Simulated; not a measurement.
Input of a run:

File input.yaml:

```yaml
crystal:
  lattice:
    - [2.3988000139, 1.3849478338, 4.4627087]
    - [-2.3988000139, 1.3849478338, 4.4627087]
    - [0.0, -2.7698956675, 4.4627087]
  atoms:
    - { symbol: Al, position: [0.69319815, 0.69319815, 0.69319815] }
    - { symbol: Al, position: [0.30680185, 0.30680185, 0.30680185] }
    - { symbol: Al, position: [0.5, 0.5, 0.5] }
    - { symbol: Al, position: [0.0, 0.0, 0.0] }
    - { symbol: O, position: [0.10797252, 0.39603771, 0.72036147] }
    - { symbol: O, position: [0.27963853, 0.89202748, 0.60396229] }
    - { symbol: O, position: [0.60396229, 0.27963853, 0.89202748] }
    - { symbol: O, position: [0.39603771, 0.72036147, 0.10797252] }
    - { symbol: O, position: [0.72036147, 0.10797252, 0.39603771] }
    - { symbol: O, position: [0.89202748, 0.60396229, 0.27963853] }
hamiltonian:
  xc: r2scan
  pseudopotentials: { kind: paw }
kpoints:
  mp_grid: { grid: [7, 7, 7] }
  band_path:
    path:
      - [[0.0, 0.0, 0.0], [0.5, 0.0, 0.0], [0.5, 0.2308730922, -0.2308730922]]
      - [[0.7691269078, 0.5, 0.2308730922], [0.5, 0.5, 0.5], [0.0, 0.0, 0.0], [0.3654365461, 0.0, -0.3654365461]]
      - [[0.6345634539, 0.3654365461, 0.0], [0.5, 0.5, 0.0], [0.6345634539, 0.6345634539, 0.2308730922], [0.5, 0.5, 0.5]]
      - [[0.5, 0.0, 0.0], [0.7691269078, 0.3654365461, 0.3654365461]]
    npoints: 10
scf:
  occupations: { method: fermi_dirac, width: 0.05 }
  n_extra_bands: 25
output:
  forces: true
  stress: true
  eigenvalues: true
  fatbands: false
  write_density: true
  write_potential: true
  elf: true
  volumetric_format: npy
```

Potentials or basis: built-in PAW.

Launch:

```sh
$ dft run input.yaml --threads 4 --pin off --max-ram 11264MiB --backend cpu --events-out ev --progress --plain --runs-dir out
```

Question: Predict the pressure.

Answer: 0.8 GPa.

Question: Predict the largest force.

Answer: 0.043 eV/Å.

Question: Estimate the band gap along the path.

Answer: 6.93 eV, indirect (least direct gap 6.95 eV).

Question: What does it give for the band gap on the k mesh?

Answer: 6.94 eV, indirect (least direct gap 6.95 eV).

Levels at the corners of the path, in eV from the valence-band top:
| point | band 21 | band 22 | band 23 | band 24 | band 25 | band 26 | band 27 | band 28 |
| --- | --- | --- | --- | --- | --- | --- | --- | --- |
| Γ | -0.81 | -0.05 | -0.03 | -0.03 | 6.93 | 9.99 | 12.00 | 12.66 |
| L | -1.01 | -0.90 | -0.24 | -0.24 | 10.03 | 10.15 | 10.52 | 10.77 |
| B1 | -0.88 | -0.80 | -0.53 | -0.32 | 10.14 | 10.38 | 10.87 | 11.31 |
| B | -0.88 | -0.80 | -0.53 | -0.32 | 10.14 | 10.38 | 10.87 | 11.31 |
| Z | -0.84 | -0.84 | -0.08 | -0.08 | 9.24 | 9.26 | 11.71 | 12.44 |
| Γ | -0.81 | -0.05 | -0.03 | -0.03 | 6.93 | 9.99 | 12.00 | 12.66 |
| X | -0.88 | -0.73 | -0.46 | -0.33 | 9.89 | 10.41 | 10.75 | 11.21 |
| Q | -0.88 | -0.73 | -0.46 | -0.33 | 9.89 | 10.41 | 10.75 | 11.21 |
| F | -0.89 | -0.77 | -0.45 | -0.41 | 10.23 | 10.31 | 11.04 | 11.37 |
| P1 | -0.94 | -0.76 | -0.62 | -0.34 | 10.40 | 10.43 | 10.92 | 11.34 |
| Z | -0.84 | -0.84 | -0.08 | -0.08 | 9.24 | 9.26 | 11.71 | 12.44 |
| L | -1.01 | -0.90 | -0.24 | -0.24 | 10.03 | 10.15 | 10.52 | 10.77 |
| P | -0.94 | -0.76 | -0.62 | -0.34 | 10.40 | 10.43 | 10.92 | 11.34 |

Caveat: the PAW data sets come from PBE, with cores solved anew for the run's functional, which leaves a small shift of forces and pressure. r2SCAN opens gaps a little over a GGA but as a rule still falls short of measured ones.

The r2SCAN band structure behind this (10 atoms in its input) needed 26 s (wall time) on 4 threads of Arm Neoverse N1, with a peak memory of 0.8 GiB. The host was shared with other jobs. The program was a development build.
